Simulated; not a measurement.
**Cu3Pt: do energies and stresses tell the same story?**

Computed with DFT PBE, scalar-relativistic, plane waves, PAW.

Cutoff 420 eV; k points 12×12×12 on the computed 4-atom cell (Γ-centred); Gaussian smearing, width 0.10 eV; no spin polarisation.

Relaxed cell: Pm-3m, a = 3.727 Å, b = 3.727 Å, c = 3.727 Å, α = 90.00°, β = 90.00°, γ = 90.00°, 4 atoms in the primitive cell. Whether it is the stable form of this composition wasn't checked.

Energies at zero smearing and pressures from the stress tensor, at volumes with shape and atoms relaxed:
| V (Å³/atom) | E − E(first) (meV/atom) | P (GPa) |
| --- | --- | --- |
| 11.390 | 0.00 | 30.00 |
| 11.778 | -60.60 | 20.32 |
| 12.167 | -99.78 | 12.27 |
| 12.555 | -121.12 | 5.57 |
| 12.943 | -127.63 | 0.00 |
| 13.332 | -121.82 | -4.63 |
| 13.720 | -105.79 | -8.46 |
| 14.238 | -71.52 | -12.54 |

Q: Check P = −dE/dV between neighbouring volumes, and get the bulk modulus from the pressures alone.

A: With 1 eV/Å³ = 160.2 GPa:
```tsv
middle V (Å³/atom)	−ΔE/ΔV (GPa)	mean P (GPa)
11.584	25.005	25.160
11.973	16.164	16.293
12.361	8.805	8.917
12.749	2.689	2.783
13.137	-2.398	-2.316
13.526	-6.616	-6.546
13.979	-10.605	-10.503
```

The two differ by 0.16 GPa at most. The mean of two end pressures misses the average over a step by about ΔV² P″/12, up to 0.15 GPa here; with that taken off 0.01 GPa remains. Around V = 12.943 Å³/atom, the two neighbours give B = −V ΔP/ΔV = 12.943 × 10.20 / 0.777 = 170.0 GPa, against B0 = 168.8 GPa from the Birch–Murnaghan fit of the energies.

Spin–orbit coupling is left out, which can shift energies with elements as heavy as these.

Wall times with 4 atoms in the input, where recorded: PBE single point (8 runs), 7.3 to 57 s each on one thread (processor not recorded); PBE cell relaxation, 21 s on 2 threads of Arm Neoverse V2. Launch command of the longest: `dft run input.yaml --threads 1 --pin off --max-ram 2560MiB --backend cpu --events-out ev --progress --plain --runs-dir out`. Each time covers all that its run computed. Some hosts were shared, so the times are rough. The program was a development build.
